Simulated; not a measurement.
# Epitaxial strain in Al: moduli and critical thickness

Method: DFT PBEsol, scalar-relativistic, plane waves, PAW. Run with 420 eV cutoff, 18×18×14 k-mesh, Gaussian smearing of 0.10 eV, no spin polarisation.

Reference structure (relaxed):

```xyz
2
Lattice="2.0077 2.0077 0.0000 -2.0077 2.0077 0.0000 0.0000 0.0000 4.0154" Properties=species:S:1:pos:R:3 pbc="T T T"
Al    0.0000    0.0000    0.0000
Al    0.0000    2.0077    2.0077
```

The a-b plane is strained alike in both directions, as on a substrate, while c and the atoms relax within the symmetry that the strain leaves. Stress is positive in compression; energies are free energies at the smearing used, per atom. In a metal the modulus and the response of c depend on the k mesh and the smearing, and in simple metals such as Al they can be off by tens of per cent.

```tsv
strain (%)	c (Å)	σ in plane (GPa)	ΔE (meV/atom)
-4.5	4.2055	7.28	27.59
-3.0	4.1761	3.32	11.84
-1.5	4.0616	2.35	3.09
+0.0	4.0154	-0.18	0.00
+1.5	3.9507	-1.51	3.26
+3.0	3.8712	-2.22	7.82
+4.5	3.8440	-4.33	17.80
```

Get the biaxial modulus twice, from the stresses and from the energies of the innermost pair.

From stress: M = −Δσ/Δε = (2.35 − (-1.51)) / 0.030 = 128 GPa. Two in-plane directions each store σε/2, so the energy density is Mε²: M = (mean ΔE)/(V ε²) = 3.18 meV / (16.185 Å³ × 0.015²) × 0.16022 GPa Å³/meV = 140 GPa. The gap between them shows the noise of energies of a few meV and terms beyond second order.

How well does Mε², with M from the stresses, predict the outermost points?

26.3 meV predicted against 27.6 computed at -4.5 %; 26.3 meV predicted against 17.8 computed at +4.5 %. The departures hold terms beyond second order and the noise of the energies.

How does c respond, and up to what thickness can a film with 1 % or 2 % misfit stay coherent on a thick substrate?

c answers with ε_c = −0.92 ε. In an isotropic solid that ratio is 2ν/(1 − ν), so ν = r/(2 + r) = 0.32. A film of thickness h stores Mε²h per area, 12.8 mJ/m² per nm at 1 %. The Matthews–Blakeslee balance for pure edge misfit dislocations, h = b/(8πf(1 + ν)) × (ln(h/b) + 1), with b taken as the in-plane vector a = 2.84 Å, solved by iteration, gives 2.8 nm at f = 1 % and 0.9 nm at 2 %. This is an isotropic estimate in which the moduli cancel; the real Burgers vector, glide system, anisotropy and slow kinetics can shift it by a factor of a few, mostly upward.

Wall time of the runs with 2 atoms in the input, where recorded: PBEsol single point, 5.1 s on one thread of Intel Xeon Platinum 8488C (Sapphire Rapids); PBEsol cell relaxation (6 runs), 12 to 24 s each on one thread of AMD EPYC 9R14 (Zen 4). Launch command: `dft run input.yaml --threads 1 --pin off --max-ram 2560MiB --backend cpu --events-out ev --progress --plain --runs-dir out`. The times give a sense of scale, and aren't a controlled comparison. The hosts were shared, so the times are rough. The program was a development build.
